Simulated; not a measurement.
## Boltzmann transport of BP at constant τ

Level of theory: DFT PBE, scalar-relativistic, plane waves, PAW. Plane waves to 420 eV; Γ-centred k mesh 12×12×6; Gaussian smearing of 0.02 eV. No spin polarisation.

The cell, relaxed at this level:
```
B P
1.0
     3.19974    0.00000    0.00000
    -1.59987    2.77106    0.00000
     0.00000    0.00000    5.30562
B P
2 2
Direct
  0.66667 0.33333 0.50038
  0.33333 0.66667 0.00038
  0.66667 0.33333 0.87462
  0.33333 0.66667 0.37462
```

Constant relaxation time and rigid bands. The levels are interpolated over the whole zone and filled by a Fermi function at the stated temperature, with the chemical potential set by the electron count. The Kohn–Sham gap on the mesh is 1.08 eV and isn't corrected.

Problem. Give the Seebeck coefficient (μV/K; xx, yy, zz) and the conductivity masses (m_e; principal values, sorted) at 900 K against doping (cm⁻³).

Solution.
```tsv
doping	S	m*
n 1e18	-677 -677 -618	0.33 0.33 0.38
n 1e19	-490 -490 -429	0.34 0.34 0.39
n 1e20	-300 -300 -244	0.33 0.33 0.42
n 1e21	-133 -133 -106	0.31 0.31 0.57
p 1e18	579 579 578	0.42 0.42 0.63
p 1e19	399 399 401	0.43 0.43 0.64
p 1e20	209 209 213	0.43 0.43 0.65
p 1e21	71 71 92	0.49 0.49 0.65
```

Problem. At 10¹⁸ cm⁻³, which carrier is lighter?

Solution. Electrons, 0.35 against 0.47 m_e (harmonic means of the principal values).

This wurtzite form isn't the usual stable structure of the compound.

Cost: 1 run of about 1.7 core-minutes, on AMD EPYC 9R45 (Zen 5) (shared hosts).